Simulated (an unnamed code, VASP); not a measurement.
# MnSb: VASP and the unnamed code over several settings

```
CELL_PARAMETERS angstrom
4.09391 0.00000 0.00000
-2.04696 3.54543 0.00000
0.00000 0.00000 5.70188
ATOMIC_POSITIONS crystal
Sb 0.66667 0.33333 0.75000
Sb 0.33333 0.66667 0.25000
Mn 0.00000 0.00000 0.50000
Mn 0.00000 0.00000 0.00000
```

Change from the starting cell: volume scaled by 0.96.

Single points on this cell with VASP 6.6.1 and the unnamed code. Each row is one pair of runs. Alike in all rows: spin: collinear, ferromagnetic start; k mesh: 7 × 7 × 5; smearing: fermi-dirac, width 0.05 eV; VASP's potentials, cutoff: VASP PAW PBE potentials, release 64 (Sb, Mn_pv), 520 eV.

```tsv
level	unnamed code's potentials, cutoff	gap on the k mesh at the Fermi level (eV), VASP	gap on the k mesh at the Fermi level (eV), the unnamed code	pressure (GPa), VASP	pressure (GPa), the unnamed code	largest component of the traceless stress (GPa), VASP	largest component of the traceless stress (GPa), the unnamed code
PBE	PseudoDojo standard (PBE files), 1306 eV	none	none	-1.2	-0.2	0.88	0.83
PBE	unnamed-code PAW, 420 eV	none	none	-1.2	-1.2	0.88	0.89
PBE	JTH PAW, 1950 eV	none	none	-1.2	-1.1	0.88	0.85
```

Pressure (GPa): the two programs differ by at most 0.98; largest component of the traceless stress (GPa): the two programs differ by at most 0.056.

A gap of «none» marks a metal or a gap that the smearing closes.

Caveats: only a ferromagnetic start was run, and an antiferromagnetic order may lie lower in energy (some rows).

Wall times: PBE single point in the unnamed code (3 runs), 12 to 36 s each on 1 to 2 threads. They ran on various Arm Neoverse and Intel Xeon processors. Each time covers all that its run computed. The hosts were shared with other jobs. The unnamed code was a development build.
